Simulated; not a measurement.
What is wrong with this input? (Ni₃Ge)

Someone meant to compute Ni₃Ge with r2SCAN, plane waves and PAW and wrote this input.

```yaml
crystal:
  lattice:
    - [3.5303341067, 0.0, 0.0]
    - [0.0, 3.5303341067, 0.0]
    - [0.0, 0.0, 3.5303341067]
  atoms:
    - { symbol: Ni, position: [0.5, 0.0, 0.5] }
    - { symbol: Ni, position: [0.0, 0.5, 0.5] }
    - { symbol: Ni, position: [0.5, 0.5, 0.0] }
    - { symbol: Ge, position: [0.0, 0.0, 0.0] }
basis:
  ecutwfc: 500
kpoints:
  mp_grid: { grid: [12, 12, 12] }
hamiltonian:
  xc: scan2
scf:
  occupations: { method: gaussian, width: 0.1 }
output:
  forces: true
  stress: true
  eigenvalues: true
```

Command:

```bash
dft run input.yaml --threads 1 --pin off --max-ram 2560MiB --backend cpu --events-out ev --progress --plain --runs-dir out
```

From the log:

```text
Error: YAML parse error: error: line 16 column 7: hamiltonian.xc: unknown variant `scan2`, expected one of `lda`, `lda-pw`, `pw92`, `pbe`, `pbesol`, `rpbe`, `revpbe`, `blyp`, `pbe0`, `revpbe0`, `b3lyp`, `b3lyp5`, `hse06`, `wpbeh`, `hiss`, `lc_wpbe`, `cam_b3lyp`, `hf`, `r2scan`, `r2scanh`, `r2scan0`, `r2scan50`
  --> <input>:16:7
   |
14 |   mp_grid: { grid: [12, 12, 12] }
15 | hamiltonian:
16 |   xc: scan2
   |       ^ hamiltonian.xc: unknown variant `scan2`, expected one of `lda`, `lda-pw`, `pw92`, `pbe`, `pbesol`, `rpbe`, `revpbe`, `blyp`, `pbe0`, `revpbe0`, `b3lyp`, `b3lyp5`, `hse06`, `wpbeh`, `hiss`, `lc_wpbe`, `cam_b3lyp`, `hf`, `r2scan`, `r2scanh`, `r2scan0`, `r2scan50`
17 | scf:
18 |   occupations: { method: gaussian, width: 0.1 }
   |
```

Task: What is the cause?
A. A functional's name that the program doesn't know
B. Two atoms' positions swapped
C. A cutoff far under the potentials' need
D. One k-point for a metal
E. Fixed occupations on a metal

Result: A. The name isn't in the program's list. The cure is a listed name.

Fix:

```diff
 hamiltonian:
-  xc: scan2
+  xc: r2scan
```

With the mended input the run converges and gives no gap, a pressure of 0.42 GPa.

The mended run took 12 s on 1 thread of Intel(R) Xeon(R) 6975P-C (Granite Rapids) (shared host), peak memory 0.53 GiB.